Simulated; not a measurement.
CdPd: strain and displacement

```xyz
2
Lattice="3.0276 0.0000 0.0000 0.0000 3.0276 0.0000 0.0000 0.0000 3.6310" Properties=species:S:1:pos:R:3 pbc="T T T"
Cd    0.0000    0.0000    0.0000
Pd    1.5138    1.5138    1.8155
```

Atoms are numbered in the order listed.

The cell is COD entry 1524979, as deposited and not checked against the literature; nothing was relaxed.

Spin polarisation is left out, and whether a magnetic state lies lower isn't shown here.

These are results of DFT, PBEsol, all-electron LAPW, scalar-relativistic, not measurements.

The runs use a Γ-centred 11×11×9 k mesh, Fermi–Dirac smearing of 0.05 eV, basis error target 0.5 meV/atom, no spin polarisation.

The unchanged cell is at -1.41 GPa.

In a metal, stresses and small energies carry noise from the k mesh.

x, y and z are the Cartesian axes of the cell as listed; fractional coordinates follow a strain, and an engineering shear is twice the off-diagonal strain component.

Task: One change gave: energy change +1 meV/atom; stress change (xx, yy, zz, yz, xz, xy) 0.04, 0.04, 0.05, -0.75, -0.75, -0.53 GPa, compression positive. Which change was it?
A. equal xy, yz and zx engineering shear strains of -1 %
B. equal xy, yz and zx engineering shear strains of +1 %
C. equal xy, yz and zx engineering shear strains of -2 %
D. equal xy, yz and zx engineering shear strains of +2 %

Result: B. For equal xy, yz and zx engineering shear strains of -2 %: energy change +5 meV/atom; stress change (xx, yy, zz, yz, xz, xy) 0.18, 0.18, 0.26, 1.72, 1.72, 1.23 GPa, compression positive. For equal xy, yz and zx engineering shear strains of -1 %: energy change +1 meV/atom; stress change (xx, yy, zz, yz, xz, xy) 0.04, 0.04, 0.06, 0.81, 0.81, 0.59 GPa, compression positive. For equal xy, yz and zx engineering shear strains of +2 %: energy change +4 meV/atom; stress change (xx, yy, zz, yz, xz, xy) 0.17, 0.17, 0.20, -1.43, -1.43, -0.96 GPa, compression positive.

Time and hardware: 5 timed runs behind this (inputs of 2 atoms) took 75 s to 1.8 min of wall time each (median 1.7 min), on one thread of Arm Neoverse N1 or Arm Neoverse V1. Launch command: `dft run input.yaml --threads 1 --pin off --max-ram 3072MiB --backend cpu --events-out ev --progress --plain --runs-dir out`. The hosts were shared, and the program was a development build.
